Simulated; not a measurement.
A run of the program:

input.yaml

```yaml
crystal:
  lattice:
    - [4.098, 0.0, 0.0]
    - [0.0, 4.098, 0.0]
    - [0.0, 0.0, 4.098]
  atoms:
    - { symbol: Au, position: [0.0, 0.0, 0.0] }
    - { symbol: Rb, position: [0.5, 0.5, 0.5] }
kpoints:
  mp_grid: { grid: [7, 7, 7] }
  band_path:
    path:
      - [0.0, 0.0, 0.0]
      - [0.0, 0.5, 0.0]
      - [0.5, 0.5, 0.0]
      - [0.0, 0.0, 0.0]
      - [0.5, 0.5, 0.5]
      - [0.0, 0.5, 0.0]
    npoints: 10
scf:
  occupations: { method: fermi_dirac, width: 0.05 }
hamiltonian:
  xc: pbesol
  pseudopotentials: { kind: all_electron, datasets: crystal }
output:
  forces: true
  stress: true
  eigenvalues: true
```

Potentials or basis: all-electron PAW datasets made for the crystal.

Command:

```sh
$ dft run input.yaml --threads 1 --pin off --max-ram 3072MiB --backend cpu --events-out ev --progress --plain --runs-dir out
```

Hardware: 1 thread of Arm Neoverse N1, with other jobs on the host.

Q: How long does it take, and how much memory?

A: Run time: 16 s on 1 thread of Arm Neoverse N1, with other jobs on the host, peak memory 0.45 GiB. Counts: scf iterations 9, plane waves 587, k points 20, bands 14.
